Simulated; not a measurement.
# Ni$_{3}$Ge: a faulty run and its cure

Someone meant to compute Ni$_{3}$Ge with r2SCAN, plane waves and PAW and wrote this input.

```yaml
crystal:
  lattice:
    - [3.5303341067, 0.0, 0.0]
    - [0.0, 3.5303341067, 0.0]
    - [0.0, 0.0, 3.5303341067]
  atoms:
    - { symbol: Ni, position: [0.5, 0.0, 0.5] }
    - { symbol: Ni, position: [0.0, 0.5, 0.5] }
    - { symbol: Ni, position: [0.5, 0.5, 0.0] }
    - { symbol: Ge, position: [0.0, 0.0, 0.0] }
basis:
  ecutwfc: 500
kpoints:
  mp_grid: { grid: [1, 1, 1] }
hamiltonian:
  xc: r2scan
scf:
  occupations: { method: gaussian, width: 0.1 }
output:
  forces: true
  stress: true
  eigenvalues: true
```

Command:

```bash
dft run input.yaml --threads 1 --pin off --max-ram 2560MiB --backend cpu --events-out ev --progress --plain --runs-dir out
```

The program printed (HF is the Harris–Foulkes energy, dr2 the density residual in eV):

```text
Pseudopotential: Ge, paw, valence charge 14, recommended cutoff 500 eV (meta_gga)
Crystal: 4 atoms, lattice volume = 43.999 Å³
Basis set: ecut = 500 eV, 1141 PW (Γ), exchange–correlation on 108×108×108 points (64 copies of the dense FFT grid, shifted against one another)
Bands: 41, of which v1, the nominal top of the filled ones, is band 34 counted from 1 (33 counted from 0)
Symmetry: 48 space group operations
Space group: Pm-3m (ITA 221), of the structure as read, at distance tolerance 3.5e-5 Å
k-points: 1
PAW frozen core: Ni, regenerated for the run's functional (the file was generated under x = pbe(κ = 0.804, μ = 0.2195), c = pbe(β = 0.0667))
PAW frozen core: Ge, regenerated for the run's functional (the file was generated under x = pbe(κ = 0.804, μ = 0.2195), c = pbe(β = 0.0667))
Initial density: superposition of atomic densities, corrected by the library's trained network
SCF iter   1: HF=-21830.311322 eV  Δρ=1.48e-1  dr2=7.71e0  dr2_τ=1.37e-1
SCF iter   2: HF=-21833.302858 eV  Δρ=4.05e-1  dr2=4.71e1  dr2_τ=2.33e-1  recentre
SCF iter   3: HF=-21830.045039 eV  Δρ=1.24e-1  dr2=5.51e0  dr2_τ=1.16e-2
SCF iter   4: HF=-21829.488888 eV  Δρ=3.86e-2  dr2=5.88e-1  dr2_τ=5.32e-3
   ...
SCF iter  22: HF=-21829.468802 eV  Δρ=2.48e-4  dr2=2.13e-5  dr2_τ=9.74e-8
SCF iter  23: HF=-21829.468802 eV  Δρ=2.70e-5  dr2=1.47e-7  dr2_τ=2.73e-9
SCF iter  24: F=-21829.468802 eV  HF=-21829.468802 eV  Δρ=2.04e-5  dr2=6.71e-8  dr2_τ=8.15e-10
SCF 1 converged in 24 iterations: F = -21829.468802 eV  dr2 = 6.71e-8
SCF converged after 24 iterations
Free energy (F): -21829.468802 eV
E sigma→0 (E₀):  -21829.311972 eV
Entropy (-TS):   -0.313660 eV (-78.415 meV/atom)
Fermi energy:    17.778159 eV
--- Forces (eV/Å), atoms counted from 1 ---
  atom   1  Ni     0.00000000     0.00000000     0.00000000
  atom   2  Ni     0.00000000     0.00000000     0.00000000
  atom   3  Ni     0.00000000     0.00000000    -0.00000000
  atom   4  Ge    -0.00000000     0.00000000     0.00000000
--- Stress (GPa, compression-positive) ---
       25.344973       0.000000       0.000000
        0.000000      25.344973       0.000000
       -0.000000       0.000000      25.344973
  P = ⅓ Tr σ = 25.3450 GPa (253.450 kbar)
```

**Question.** Which fault does the input hold?
A. No empty bands beside a smearing
B. A key that the program doesn't know
C. A functional's name that the program doesn't know
D. Two atoms' positions swapped
E. One k-point for a metal

**Answer.** E. One point can't sample a Fermi surface. The cure is a converged mesh.

Fix:

```diff
 kpoints:
-  mp_grid: { grid: [1, 1, 1] }
+  mp_grid: { grid: [12, 12, 12] }
```

With the mended input the run converges and gives a pressure of 0.42 GPa, no gap. The faulty run's energy lay 2.61 eV per atom higher.

Time of the mended run: 12 s on 1 thread of Intel(R) Xeon(R) 6975P-C (Granite Rapids) (shared host), peak memory 0.53 GiB.